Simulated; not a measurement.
Level of theory: DFT PBE, scalar-relativistic, plane waves, PAW. All cells share a 420 eV cutoff and Γ-centred k meshes spaced at most about 0.3 Å⁻¹ (about 0.25 or finer for metals, 2π included). No spin polarisation.

Temperature and zero-point effects are left out.

Question: Which of these relaxed structures of Ag2F is the lowest in energy?
1. Space group P-4m2 (No. 115), tetragonal, a = 2.983 Å, c = 5.636 Å. Ag is surrounded by 2 F at 2.36 Å and 8 Ag at 2.88–2.98 Å; F is surrounded by 4 Ag at 2.36 Å and 4 F at 2.98 Å.
2. Space group P-3m1 (No. 164), trigonal, a = 3.046 Å, c = 5.790 Å. Ag has 3 F at 2.50 Å, 3 Ag at 2.83 Å and 6 Ag at 3.05 Å; F is surrounded by 6 Ag at 2.50 Å and 6 F at 3.05 Å.
3. Space group P6/mmm (No. 191), hexagonal, a = 2.958 Å, c = 6.849 Å. Ag has 1 F at 2.11 Å, 1 Ag at 2.63 Å and 6 Ag at 2.96 Å; F is surrounded by 2 Ag at 2.11 Å.

Answer: 2. The next of these, cell 1, lies 38 meV/atom higher. Forms: cell 2 anti-cadmium iodide type, P-3m1; cell 1 P-4m2; cell 3 P6/mmm. Counting F atoms around Ag (those within 1.25 times the shortest such distance or 1.15 times the sum of covalent radii; the shortest distance is added where it is long for a bond): cell 2 has Ag 3 from 2.5 Å; cell 1 has Ag 2; cell 3 has Ag 1. Origin: cell 1 and cell 3, invented; cell 2, reached from a cell as deposited in COD, among other starts. Shaken at random and relaxed again, cell 1 came back.

In P-3m1, P-4m2, P6/mmm an odd number of electrons in the primitive cell allows no gap without spin; a larger cell or a magnetic state could open one. A magnetic state wasn't ruled out in cells without spin, among them P-3m1, P-4m2, P6/mmm. Cells without such a test can be saddle points. Some structure types and database cells were kept out of the candidates from the start, so a known form may be missing.
